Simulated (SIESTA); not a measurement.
The system is Nb2O5.

```xyz
7
Lattice="6.5037 -1.9294 0.0000 6.5037 1.9294 0.0000 -0.0588 0.0000 4.0182" Properties=species:S:1:pos:R:3 pbc="T T T"
Nb    1.9019    0.0000    0.2735
Nb   11.0468    0.0000    3.7447
O     4.0375    0.0000    3.9964
O     8.9111    0.0000    0.0218
O     0.0000    0.0000    0.0000
O     1.9083    0.0000    2.0719
O    11.0404    0.0000    1.9463
```

The cell comes from a database or a generator and needn't be the stable form of this composition.

* Program: SIESTA 5.4.2
* Task: single point
* Functional: PBE
* Potentials or basis: PseudoDojo 0.4 standard (PBE files)
* Basis: DZP (energy shift 0.003 Ry; two zetas on semicore shells)
* Grid cutoff: 800 Ry
* Energy shift: 0.003 Ry
* k mesh: 7 × 7 × 7
* Occupations: fermi-dirac, width 0.05 eV
* Spin: no spin polarisation

On this cell: pressure 3.7 GPa; largest force 0.218 eV/Å; band gap on the k mesh 2.01 eV, indirect (least direct gap 2.59 eV).

The same run follows on a disturbed copy (atoms moved at random, drawn with an rms of 0.05 Å):

```xyz
7
Lattice="6.5037 -1.9294 0.0000 6.5037 1.9294 0.0000 -0.0588 0.0000 4.0182" Properties=species:S:1:pos:R:3 pbc="T T T"
Nb    1.8668    0.0154    0.3285
Nb   11.0729   -0.0397    3.7769
O     4.0106    0.0022    3.9855
O     8.8844    0.0172    0.0346
O     0.0242    0.0427    0.0017
O     1.9349   -0.0173    2.0671
O    11.0093    0.0211    1.8940
```

Problem. What does the disturbed cell give?

Solution. The energy moves by +27.0 meV/atom; pressure 3.9 GPa; largest force 2.425 eV/Å; band gap on the k mesh 1.86 eV, indirect (least direct gap 2.34 eV).

Forces on the atoms (eV/Å):
```
Nb   1.658  0.033 -1.770
Nb  -1.032  0.308 -1.040
O    0.503 -0.044 -0.091
O    0.057 -0.213 -0.131
O   -1.335 -0.045 -0.240
O   -0.187  0.063  1.993
O    0.336 -0.103  1.277
```

Stress tensor (GPa, compression positive):
```
6.68 0.23 0.67
0.23 1.33 0.08
0.67 0.08 3.55
```

Caveats: an odd mesh through Γ misses points on the zone boundary, where band edges often lie; the basis of atomic orbitals isn't converged, which shifts pressures, moduli and gaps.

Time and hardware: of two timed runs behind this (PBE single point; inputs of 7 atoms), the shorter needed 5.6 min of wall time and the longer 6.3 min, on one thread of Intel Xeon 6975P-C (Granite Rapids). Launch command of the longer: `siesta < Nb2O5.fdf > Nb2O5.out 2>&1`. The hosts were shared with other jobs.
